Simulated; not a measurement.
The system is Ti2Te2P.

```
Te Ti P
1.0
     1.82518    1.05377    9.94446
    -1.82518    1.05377    9.94446
     0.00000   -2.10754    9.94446
Te Ti P
2 2 1
Direct
  0.77175 0.77175 0.77175
  0.22825 0.22825 0.22825
  0.37784 0.37784 0.37784
  0.62216 0.62216 0.62216
  0.00000 0.00000 0.00000
```

The cell is a database's computed one.

Base run:

| Quantity | Value |
| --- | --- |
| Program | unnamed code |
| Functional | PBEsol |
| Potentials or basis | built-in PAW |
| Cutoff | 420 eV (not typed: the program's choice for these potentials) |
| k mesh | 6 × 6 × 6 |
| Occupations | fermi-dirac, width 0.05 eV |
| Spin | no spin polarisation |
| Hubbard terms | Ti d U = 2 eV |

Its results: band gap on the k mesh none (metal or under the smearing width); pressure -1.7 GPa; largest force 0.052 eV/Å.

**Question.** After a change of settings the same cell gave: band gap on the k mesh none (metal or under the smearing width); pressure -0.1 GPa; largest force 0.120 eV/Å. Which change was it?
A. hubbard terms from Ti d U = 2 eV to Ti d U = 4 eV
B. hubbard terms from Ti d U = 2 eV to none; hubbard projectors from ortho-atomic (the default) to none
C. hubbard terms from Ti d U = 2 eV to Ti d U = 8 eV

**Answer.** A.

Caveats: U without spin polarisation on a metal has little footing; the PAW data sets come from PBE, with cores solved anew for the run's functional, which leaves a small shift of forces and pressure; the U is typed as a test and isn't derived for this compound.

Wall times with 5 atoms in the input: PBEsol single point, 6.7 s; PBE single point, 6.8 s; PBEsol+U single point (6 runs), 8.7 to 14 s each. They ran on 2 threads of Arm Neoverse V1. Launch command: `dft run input.yaml --threads 2 --pin off --max-ram 5632MiB --backend cpu --events-out ev --progress --plain --runs-dir out`. Each time covers all that its run computed. The hosts were shared with other jobs. The program was a development build.
